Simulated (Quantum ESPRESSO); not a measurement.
Crystal: CdNi3N.

```
Cd Ni N
1.0
     3.84830    0.00000    0.00000
     0.00000    3.84830    0.00000
     0.00000    0.00000    3.84830
Cd Ni N
1 3 1
Direct
  0.00000 0.00000 0.00000
  0.50000 0.50000 0.00000
  0.50000 0.00000 0.50000
  0.00000 0.50000 0.50000
  0.50000 0.50000 0.50000
```

```yaml
Program: Quantum ESPRESSO 7.5
Task: single point
Functional: PBE
Potentials_or_basis: SSSP 1.3 efficiency PBE
Cutoff: 816 eV
Density_cutoff: 6531 eV
k_mesh: 7 × 7 × 7
Occupations: fermi-dirac, width 0.05 eV
Spin: collinear spin, ferromagnetic start
Starting_moments: "[0.0, 1.0, 1.0, 1.0, 0.0] μB"
```

On this cell: pressure 1.3 GPa; largest force zero by symmetry; net moment 0.00 μB per cell; band gap on the k mesh none (metal or under the smearing width).

The same run follows on a disturbed copy (atoms moved at random, drawn with an rms of 0.05 Å):

```
CELL_PARAMETERS angstrom
3.84830 0.00000 0.00000
0.00000 3.84830 0.00000
0.00000 0.00000 3.84830
ATOMIC_POSITIONS crystal
Cd 0.99119 0.00636 0.00856
Ni 0.50120 0.50912 0.00479
Ni 0.51108 0.98698 0.49013
Ni 0.99337 0.49803 0.50742
N 0.50727 0.50273 0.50098
```

Question: What changes?

Answer: The energy (extrapolated to zero smearing) moves by +15.0 meV/atom; pressure 2.2 GPa; largest force 0.978 eV/Å; net moment 0.00 μB per cell; band gap on the k mesh none (metal or under the smearing width).

Forces in eV/Å, atoms in the order of the input:
```
Cd   0.476 -0.049 -0.300
Ni  -0.189 -0.248 -0.238
Ni  -0.438  0.769  0.416
Ni   0.681  0.028 -0.018
N   -0.530 -0.501  0.141
```

Stress tensor (GPa, compression positive):
```
 2.27 -0.01 -0.30
-0.01  2.51  0.10
-0.30  0.10  1.92
```

Timing: of two timed runs behind this (PBE single point; inputs of 5 atoms), the shorter took 2.1 min of wall time and the longer 14 min, on 2 MPI ranks of Arm Neoverse V1. Launch command: `OMP_NUM_THREADS=1 mpirun -n 2 pw.x -nk 2 -in pw.in > pw.out`. The hosts were shared with other jobs.
